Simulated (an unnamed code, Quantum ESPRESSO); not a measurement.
This is a calculation of BiO for Quantum ESPRESSO 7.5. The cell comes from a database or a generator and needn't be the stable form of this composition.

Contents of pw.in:

```
&CONTROL
  calculation = 'scf'
  prefix = 'pwscf'
  outdir = './tmp'
  pseudo_dir = './pseudo'
  tprnfor = .true.
  tstress = .true.
  disk_io = 'low'
/
&SYSTEM
  ibrav = 0
  celldm(1) = 8
  nat = 2
  ntyp = 2
  ecutwfc = 55
  ecutrho = 440
  nbnd = 17
  occupations = 'smearing'
  smearing = 'fd'
  degauss = 0.00367493
/
&ELECTRONS
  conv_thr = 4d-10
  electron_maxstep = 120
  mixing_beta = 0.5
/
ATOMIC_SPECIES
Bi   208.9804 Bi_pbe_v1.uspp.F.UPF
O     15.9990 O.pbe-n-kjpaw_psl.0.1.UPF
CELL_PARAMETERS alat
  0.4724075653426   0.2727446350226   0.7375432613283
 -0.4724075653426   0.2727446350226   0.7375432613283
  0.0000000000000  -0.5454892700451   0.7375432613283
ATOMIC_POSITIONS crystal
Bi     0.0072720000    0.0072720000    0.0072720000
O      0.2677280000    0.2677280000    0.2677280000
K_POINTS automatic
8 8 8 0 0 0
```

File pp_density.in:

```
&INPUTPP
  prefix = 'pwscf'
  outdir = './tmp'
  filplot = 'density.dat'
  plot_num = 0
/
&PLOT
  nfile = 1
  filepp(1) = 'density.dat'
  iflag = 3
  output_format = 6
  fileout = 'density.cube'
/
```

pp_potential.in

```
&INPUTPP
  prefix = 'pwscf'
  outdir = './tmp'
  filplot = 'potential.dat'
  plot_num = 11
/
&PLOT
  nfile = 1
  filepp(1) = 'potential.dat'
  iflag = 3
  output_format = 6
  fileout = 'potential.cube'
/
```

Potentials or basis: SSSP 1.3 efficiency PBE.

The run is started by

```console
$ OMP_NUM_THREADS=1 pw.x -in pw.in > pw.out
$ OMP_NUM_THREADS=1 pp.x -in pp_density.in > pp_density.out
$ OMP_NUM_THREADS=1 pp.x -in pp_potential.in > pp_potential.out
```

What does the same run look like in the unnamed code? Potentials or basis there: all-electron LAPW, scalar-relativistic.

As run (cutoffs and basis follow the program's own potentials, and thresholds, step limits or extra output files can differ):

Contents of input.yaml:

```yaml
crystal:
  lattice:
    - [1.9998985427, 1.154641962, 3.1223286876]
    - [-1.9998985427, 1.154641962, 3.1223286876]
    - [0.0, -2.309283924, 3.1223286876]
  atoms:
    - { symbol: Bi, position: [0.007272, 0.007272, 0.007272] }
    - { symbol: O, position: [0.267728, 0.267728, 0.267728] }
kpoints:
  mp_grid: { grid: [8, 8, 8] }
scf:
  occupations: { method: fermi_dirac, width: 0.05 }
hamiltonian:
  xc: pbe
  pseudopotentials: { kind: all_electron, lapw: { basis_error: 0.001 } }
output:
  forces: true
  stress: true
  eigenvalues: true
  populations: true
```

Potentials or basis: all-electron LAPW, scalar-relativistic.

Launch:

```bash
$ dft run input.yaml --threads 1 --pin off --max-ram 3072MiB --backend cpu --events-out ev --progress --plain --runs-dir out
```

Both were run:

|  | Quantum ESPRESSO | unnamed code |
| --- | --- | --- |
| Pressure | 0.2 GPa | 0.4 GPa |

Where the unnamed code's input types no cutoff or centring, it takes its own default and a Γ-centred mesh.

Pressure is positive in compression.

Wall time with 2 atoms in the input: PBE single point in the unnamed code, 1.7 min on one thread of Intel Xeon at 2.5 GHz (Skylake/Cascade Lake). Time covers all that its run computed. The hosts were shared, so the times are rough. The unnamed code was a development build.
